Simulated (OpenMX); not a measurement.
**MgSe in OpenMX: convergence with VNA**

Input of the first run (VNA 1 3); the others differ in this setting and in those tied to it:

The input MgSe.dat:

```
System.CurrrentDirectory             ./
System.Name                          MgSe
DATA.PATH                            ./DFT_DATA13
level.of.stdout                      1
level.of.fileout                     0
Species.Number                       2
<Definition.of.Atomic.Species
  Se  Se7.0-s3p2d1           Se_PBE13
  Mg  Mg7.0-s3p2             Mg_PBE13
Definition.of.Atomic.Species>

Atoms.Number                         2
Atoms.SpeciesAndCoordinates.Unit     AU
<Atoms.SpeciesAndCoordinates
    1  Se    8.5537076603    8.3648202959    8.3411553747   3.000  3.000
    2  Mg   -0.0226830907    0.0513301006   -0.1033671192   4.000  4.000
Atoms.SpeciesAndCoordinates>

Atoms.UnitVectors.Unit               AU
<Atoms.UnitVectors
     0.0000000000    5.6104602259    5.6104602259
     5.6104602259    0.0000000000    5.6104602259
     5.6104602259    5.6104602259    0.0000000000
Atoms.UnitVectors>

scf.XcType                           GGA-PBE
scf.SpinPolarization                 off
scf.ElectronicTemperature            580.226
scf.energycutoff                     500.0
scf.maxIter                          100
scf.EigenvalueSolver                 band
scf.Kgrid                            7 7 7
scf.Mixing.Type                      rmm-diisk
scf.Init.Mixing.Weight               0.05
scf.Min.Mixing.Weight                0.001
scf.Max.Mixing.Weight                0.3
scf.Mixing.History                   25
scf.Mixing.StartPulay                8
scf.criterion                        1.0e-8
scf.stress.tensor                    on
MD.Type                              nomd
scf.BufferL.VNA                      1
scf.RadialF.VNA                      3
```

Potentials or basis: OpenMX 2013 PBE set, Se7.0-s3p2d1, Mg7.0-s3p2, grid cutoff 500 Ry.

Run with:

```sh
$ openmx MgSe.dat -nt 1 > MgSe.std
```

The cell isn't the ideal one: atoms moved at random, drawn with an rms of 0.1 Å.

The cell comes from a database or a generator and needn't be the stable form of this composition.

Hardware: 1 thread of Arm Neoverse V1, with other jobs on the host.

| VNA | energy less the tightest run, at zero smearing (meV/atom) | pressure (GPa) | largest force (eV/Å) | gap on the mesh (eV) | SCF cycles | CPU time (s) | peak memory (GiB) |
| --- | --- | --- | --- | --- | --- | --- | --- |
| 1 3 | 8.75 | 3.37 | 0.549 | 2.747 | 16 | 30 | 0.59 |
| 2 4 | 9.40 | 3.18 | 0.544 | 2.514 | 16 | 30 | 0.59 |
| 3 6 | 0.42 | 3.09 | 0.551 | 2.546 | 16 | 31 | 0.6 |
| 4 8 | -1.08 | 3.07 | 0.552 | 2.549 | 16 | 31 | 0.64 |
| 5 10 | -0.19 | 3.07 | 0.550 | 2.545 | 16 | 32 | 0.61 |
| 6 12 | -0.15 | 3.08 | 0.551 | 2.546 | 16 | 34 | 0.67 |
| 6 16 | 0.00 | 3.09 | 0.551 | 2.546 | 16 | 35 | 0.63 |

Against the tightest run, the energy stays within 1 meV/atom from 5 10 on; the pressure stays within 0.1 GPa from 2 4 on; the largest force stays within 0.005 eV/Å from 3 6 on; the gap on the mesh stays within 0.01 eV from 3 6 on. The tightest run that finished is the yardstick and may itself not be fully converged.

Caveat, for the tightest run too: the basis of atomic orbitals isn't converged, which shifts pressures, moduli and gaps.
